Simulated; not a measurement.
A 2-atom cell of KCl started from a crystallographic database, relaxed with r2SCAN, was run under altered settings. All numbers are computed, without spin polarisation but where a row says otherwise.

```xyz
2
Lattice="3.7708 0.0000 0.0000 0.0000 3.7708 0.0000 0.0000 0.0000 3.7708" Properties=species:S:1:pos:R:3 pbc="T T T"
K     0.0000    0.0000    0.0000
Cl    1.8854    1.8854    1.8854
```

The base run's other keys:
```yaml
kpoints:
  mp_grid: { grid: [4, 4, 4] }
hamiltonian:
  xc: hse06
scf:
  occupations: { method: fixed }
  n_extra_bands: 4
```

It takes 10 iterations with 1021 plane waves at 420 eV and 10 k points, and leaves a mean stress of +0.65 GPa. The gap over this mesh is 6.367 eV. It ran on 4 threads of Arm Neoverse N1, with other jobs on the host.

Outcomes, with energy and stress as changes against the base:

| setting | outcome | ΔF (meV/atom) | Δ mean stress (GPa) | gap on the mesh (eV) | iterations | wall time |
| --- | --- | --- | --- | --- | --- | --- |
| scf.exx.singularity: wigner_seitz | converged | 0.0 | 0.0 | 6.367 | 10 | 7.2 s |
| scf.exx.ecutfock_ratio: 4 | converged | 0.0 | 0.0 | 6.367 | 10 | 7.7 s |
| hamiltonian.xc: cam_b3lyp | converged | – | -0.1 | 9.310 | 10 | 8.9 s |
| scf.exx.max_outer_iter: 1 | refused | – | – | – | – | 0.77 s |
| scf.n_extra_bands: 1 | converged | 0.0 | 0.0 | 6.367 | 10 | 6.9 s |

A dash marks a value that wasn't obtained or can't be compared. Stress is positive in compression. The base took 7.3 s.

- hamiltonian.xc: cam_b3lyp. The mean stress moves by -0.1 GPa and the gap on the mesh by +2.943 eV (to 9.310). It's another functional on the same cell, so totals aren't comparable.
- scf.exx.max_outer_iter: 1. It is rejected at once. Error: invalid value for `scf.exx.max_outer_iter`: an exchange loop that starts behind the semilocal warm-up accepts no state before cycle 2, and this deck runs one: type 2 or more, or drop the key

Within 1 meV an atom, 0.1 GPa and 0.005 eV of the base stay: scf.exx.singularity: wigner_seitz; scf.exx.ecutfock_ratio: 4; scf.n_extra_bands: 1.

The stress of a hybrid is loosely converged in these runs.

The meshes of the hybrids are coarse, so their gaps aren't converged to the digits shown.
